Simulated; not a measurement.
# SrMn2As2 (P-3m1): a single-point run

The task is a single-point run on SrMn2As2 (P-3m1). The structure is shown as the input types it.

Method: DFT PBE, scalar-relativistic, plane waves, PAW.

3 further runs of the same task are left out: 2 that didn't finish, 1 set aside as unsound or not needed. Runs told in other sessions of the task aren't counted.

### Step 1. The structure to begin with

The structure is trigonal, space group P-3m1 (No. 164). The conventional cell has a = 4.224 Å, b = 4.224 Å, c = 7.272 Å, α = 90.00°, β = 90.00°, γ = 120.00°. As (site symmetry 3m) has 4 Mn at 2.44 to 2.57 Å and 3 Sr at 3.16 Å in its first shell of neighbours. Mn (site symmetry 3m) is surrounded by 4 As at 2.44 to 2.57 Å. Sr (site symmetry -3m) is surrounded by 6 As at 3.16 Å.

Coordinates:

```cif
data_structure
_symmetry_space_group_name_H-M 'P-3m1'
_symmetry_Int_Tables_number 164
_cell_length_a 4.2243
_cell_length_b 4.2243
_cell_length_c 7.2721
_cell_angle_alpha 90.000
_cell_angle_beta 90.000
_cell_angle_gamma 120.000
_cell_volume 112.38
loop_
_atom_site_label
_atom_site_type_symbol
_atom_site_symmetry_multiplicity
_atom_site_Wyckoff_symbol
_atom_site_fract_x
_atom_site_fract_y
_atom_site_fract_z
_atom_site_occupancy
As1 As 2 d 0.66667 0.33333 0.72415 1
Mn1 Mn 2 d 0.66667 0.33333 0.38883 1
Sr1 Sr 1 a 0.00000 0.00000 0.00000 1
```

### Step 2. The calculation

input.yaml reads:

```yaml
crystal:
  lattice:
    - [4.224266152012, 0.0, 0.0]
    - [-2.112133076006, 3.658321799989, 0.0]
    - [0.0, 0.0, 7.2721042903]
  atoms:
    - { symbol: As, position: [0.6666666666667, 0.3333333333333, 0.724149331] }
    - { symbol: As, position: [0.3333333333333, 0.6666666666667, 0.2758504256] }
    - { symbol: Mn, position: [0.6666666666667, 0.3333333333333, 0.3888311329], spin: 3.5 }
    - { symbol: Mn, position: [0.3333333333333, 0.6666666666667, 0.6111685811], spin: -3.5 }
    - { symbol: Sr, position: [0.0, 0.0, 5.294e-07] }
basis:
  ecutwfc: 420
  ecutrho_ratio: 4
kpoints:
  mp_grid: { grid: [8, 8, 4] }
hamiltonian:
  xc: pbe
scf:
  occupations: { method: gaussian, width: 0.05 }
  max_iter: 50
output:
  forces: true
  stress: true
magnetization:
  spin_polarized: true
  initial_magnetization: 1
```

Run with:

```bash
> dft run input.yaml --threads 4 --pin off --max-ram 7168MiB --backend cpu --events-out ev --progress --plain --runs-dir out
```

**Question.** How will this run end, and is anything wrong with its input?

The program finished normally. Convergence says nothing about whether the input makes sense.

In the input, magnetization.initial_magnetization is 1. A typed moment is only a start; here the run ends at the energy of the run without it (within 1 meV an atom), so the result stands.

No remedy is needed.

Of two timed runs behind this (inputs of 5 atoms), the shorter needed 14 s of wall time and the longer 85 s, on 4 threads of Arm Neoverse V2. The hosts were shared, and the program was a development build.
